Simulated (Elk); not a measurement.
**Zn: bands dos with PBE**

Crystal: Zn.

```xyz
2
Lattice="2.6700 0.0000 0.0000 -1.3350 2.3123 0.0000 0.0000 0.0000 5.0653" Properties=species:S:1:pos:R:3 pbc="T T T"
Zn    1.3350    0.7708    3.7990
Zn    0.0000    1.5415    1.2663
```

The cell isn't the ideal one: strained along z by 0.02.

```
Program             : Elk 11.2.3 (patched build)
Task                : bands dos
Functional          : PBE
Potentials or basis : APW+lo converged
rgkmax              : 10
k mesh              : 8 × 8 × 4
Occupations         : fermi-dirac, width 0.05 eV
Spin                : no spin polarisation
Strain along z      : 0.02
Band path           : G-M-K-G-A-L-H-A
tasks               : [0, 21, 10]
Muffin-tin radii    : Zn 2.31 bohr
gmaxvr              : 20
lmaxapw             : 10
lmaxo               : 10
nrmtscf             : 1.5
nxlo                : 2
lorbcnd             : yes
nempty              : 8
epspot              : 1e-06
epsengy             : 1e-05
maxscl              : 120
wplot               : 200,100,1,m0.6,0.5
```

- Band gap along the path: none (metal or under the smearing width)
- Density of states at the Fermi level: 0.48 states/eV per cell

Levels at the corners of the path, in eV from the Fermi level:
| point | band 15 | band 16 | band 17 | band 18 | band 19 | band 20 | band 21 | band 22 |
| --- | --- | --- | --- | --- | --- | --- | --- | --- |
| Γ | -7.14 | -6.96 | -6.96 | -3.54 | -3.23 | 12.66 | 16.31 | 17.50 |
| M | -6.76 | -6.74 | -2.62 | -1.98 | 2.47 | 3.56 | 3.86 | 5.65 |
| K | -7.07 | -7.07 | 0.20 | 0.20 | 0.35 | 4.85 | 5.87 | 5.87 |
| Γ | -7.14 | -6.96 | -6.96 | -3.54 | -3.23 | 12.66 | 16.31 | 17.50 |
| A | -7.04 | -7.04 | -7.04 | -7.04 | 4.15 | 4.15 | 18.70 | 18.70 |
| L | -6.75 | -6.75 | -1.69 | -1.69 | 0.20 | 0.20 | 9.69 | 9.69 |
| H | -6.98 | -6.98 | 1.12 | 1.12 | 1.91 | 1.91 | 2.20 | 2.20 |
| A | -7.04 | -7.04 | -7.04 | -7.04 | 4.15 | 4.15 | 18.70 | 18.70 |

States per cell in windows of 1 eV (zero at the Fermi level; states under -8 eV left out):
```
from (eV)  total  Zn1_d  Zn2_d  Zn1_p  Zn2_p  Zn1_s  Zn2_s
     -8.0  15.47   7.29   7.29   0.05   0.05   0.06   0.06
     -7.0   2.90   1.34   1.34   0.02   0.02   0.04   0.04
     -6.0   0.41   0.07   0.07   0.02   0.02   0.05   0.05
     -5.0   0.50   0.05   0.05   0.04   0.04   0.06   0.06
     -4.0   0.63   0.05   0.05   0.06   0.06   0.08   0.08
     -3.0   0.55   0.03   0.03   0.06   0.06   0.06   0.06
     -2.0   0.65   0.03   0.03   0.09   0.09   0.06   0.06
     -1.0   0.63   0.03   0.03   0.09   0.09   0.05   0.05
      0.0   0.18   0.01   0.01   0.02   0.02   0.01   0.01
      1.0   0.74   0.04   0.04   0.08   0.08   0.09   0.09
      2.0   0.92   0.05   0.05   0.11   0.11   0.09   0.09
      3.0   0.76   0.04   0.04   0.11   0.11   0.07   0.07
      4.0   0.68   0.03   0.03   0.09   0.09   0.06   0.06
      5.0   0.74   0.04   0.04   0.11   0.11   0.06   0.06
      6.0   0.69   0.04   0.04   0.10   0.10   0.05   0.05
      7.0   1.02   0.05   0.05   0.16   0.16   0.06   0.06
```

It took 52 s on 2 threads of Arm Neoverse V1, on a shared host, peak memory 0.18 GiB.

Caveat: some core charge leaks from the spheres.
